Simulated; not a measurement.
A plane-wave DFT run (scalar-relativistic PAW potentials unless the input names others): input and command.

```yaml
crystal:
  lattice:
    - [3.3007913126, 0.0, 0.0]
    - [0.0, 3.3007913126, 0.0]
    - [0.0, 0.0, 3.3007913126]
  atoms:
    - { symbol: Hf, position: [0.0, 0.0, 0.0] }
    - { symbol: Pd, position: [0.5, 0.5, 0.5] }
basis:
  ecutwfc: 500
kpoints:
  mp_grid: { grid: [12, 12, 12] }
hamiltonian:
  xc: r2scan
  dispersion: d3bjatm
scf:
  occupations: { method: gaussian, width: 0.1 }
  eigensolver: { kind: davidson }
output:
  forces: true
  eigenvalues: true
  stress: true
```

```bash
dft run input.yaml --threads 1 --pin off --max-ram 1331MiB --backend cpu --events-out ev --progress --plain --runs-dir out
```

Abridged log:
```
Pseudopotentials: kind: paw
Pseudopotential: Hf, paw, valence charge 26, recommended cutoff 500 eV (meta_gga)
Pseudopotential: Pd, paw, valence charge 18, recommended cutoff 500 eV (meta_gga)
Functional definition: r2SCAN
Crystal: 2 atoms, lattice volume = 35.963 Å³
Basis set: ecut = 500 eV, 925 PW (Γ), exchange–correlation on 100×100×100 points (64 copies of the dense FFT grid, shifted against one another)
Bands: 27, of which v1, the nominal top of the filled ones, is band 22 counted from 1 (21 counted from 0)
Symmetry: 48 space group operations
Space group: Pm-3m (ITA 221), of the structure as read, at distance tolerance 3.3e-5 Å
k-points: 84 of 1728
Initial density: superposition of atomic densities (neutral atoms: chi_scale 0, normalization atom), corrected by the library's trained network
Initial wavefunctions: pseudopotential atomic-orbital guess
Functional: x = r2scan, c = r2scan; τ floored in thin density (d = 2e-4 eV/Å³)
SCF iter   1: F=—  HF=-22720.392145 eV  |F-HF|=—  |Δ(HF+E_count)|=         —  Δρ=1.19e-2  dr2=5.40e-2  dr2_τ=4.11e-2  ethr=1.77e-3  ⟨swp⟩=6.2  Hψ=8658  notcnv=0
SCF iter   2: F=—  HF=-22720.410557 eV  |F-HF|=—  |Δ(HF+E_count)|=   1.84e-2  Δρ=5.97e-3  dr2=1.32e-2  dr2_τ=1.35e-3  ethr=1.23e-4  ⟨swp⟩=3.9  Hψ=5909  notcnv=0
SCF iter   3: F=—  HF=-22720.409598 eV  |F-HF|=—  |Δ(HF+E_count)|=   9.59e-4  Δρ=3.74e-3  dr2=4.33e-3  dr2_τ=2.62e-4  ethr=3.00e-5  ⟨swp⟩=3.0  Hψ=4730  notcnv=0
SCF iter   4: F=—  HF=-22720.409453 eV  |F-HF|=—  |Δ(HF+E_count)|=   1.45e-4  Δρ=9.54e-4  dr2=5.59e-4  dr2_τ=5.63e-5  ethr=9.85e-6  ⟨swp⟩=3.0  Hψ=4509  notcnv=0
SCF iter   5: F=—  HF=-22720.409470 eV  |F-HF|=—  |Δ(HF+E_count)|=   1.69e-5  Δρ=4.88e-4  dr2=6.59e-5  dr2_τ=8.54e-6  ethr=1.27e-6  ⟨swp⟩=3.2  Hψ=4506  notcnv=0
SCF iter   6: F=—  HF=-22720.409487 eV  |F-HF|=—  |Δ(HF+E_count)|=   1.75e-5  Δρ=1.65e-4  dr2=1.68e-5  dr2_τ=1.43e-6  ethr=1.50e-7  ⟨swp⟩=4.0  Hψ=5652  notcnv=0
SCF iter   7: F=—  HF=-22720.409486 eV  |F-HF|=—  |Δ(HF+E_count)|=   8.91e-7  Δρ=3.16e-5  dr2=3.10e-7  dr2_τ=7.96e-8  ethr=7.01e-10  ⟨swp⟩=3.2  Hψ=9968  notcnv=0
SCF iter   8: F=—  HF=-22720.409486 eV  |F-HF|=—  |Δ(HF+E_count)|=   5.30e-8  Δρ=1.74e-5  dr2=2.19e-7  dr2_τ=1.05e-8  ethr=7.01e-10  ⟨swp⟩=3.0  Hψ=4857  notcnv=0
SCF iter   9: F=-22720.409486 eV  HF=-22720.409486 eV  |F-HF|=2.55e-8  |Δ(HF+E_count)|=   2.89e-8  Δρ=5.63e-6  dr2=2.19e-8  dr2_τ=8.69e-10  ethr=4.98e-10  ⟨swp⟩=2.6  Hψ=4225  notcnv=0
SCF 1 converged in 9 iterations: F = -22720.409486 eV  dr2 = 2.19e-8
  Residual-converged pass: ⟨swp⟩=2.9  Hψ=5600  notcnv=0  max |occ|·‖R‖ = 6.6e-6 eV (tolerance 6.7e-6 eV) dr2=1.97e-8  dr2_τ=7.19e-10  dr2_onsite=1.05e-8  max |Δocc| = 6.1e-9
SCF converged after 9 iterations
Free energy (F): -22720.409486 eV
Harris-Foulkes:  -22720.409486 eV  (|F-HF|=2.55e-8)
Internal energy: -22720.398189 eV  (E = F + TS)
E sigma→0 (E₀):  -22720.403837 eV
Entropy (-TS):   -0.011297 eV (-5.649 meV/atom)
Fermi energy:    21.188933 eV
  E_disp       = -0.409914  (pairwise vdW)
--- Forces (eV/Å), atoms counted from 1 ---
  atom   1  Hf     0.00000000     0.00000000     0.00000000
  atom   2  Pd     0.00000000     0.00000000     0.00000000
--- Stress (GPa, compression-positive) ---
        0.023421       0.000000       0.000000
        0.000000       0.023421       0.000000
        0.000000       0.000000       0.023421
  P = ⅓ Tr σ = 0.0234 GPa (0.234 kbar)
```

Apart from outputs and empty bands, the input differs from a reference run on usual settings in hamiltonian.dispersion: not typed → "d3bjatm"; scf.eigensolver.kind: not typed → "davidson". The reference, at the same geometry (not necessarily relaxed), gave pressure 1.34 GPa, largest force 0.000 eV/Å, no gap on the mesh. This run converged in 9 SCF iterations (reference: 8) with an energy at zero smearing 205 meV/atom below the reference's (the Hamiltonian itself differs), pressure 0.02 GPa, largest force 0.000 eV/Å, no gap on the mesh.

Of two timed runs behind this (inputs of 2 atoms), the shorter needed 26 s of wall time and the longer 32 s, on one thread (processor not recorded). Of these: r2SCAN single point, 26 s. The program was a development build.
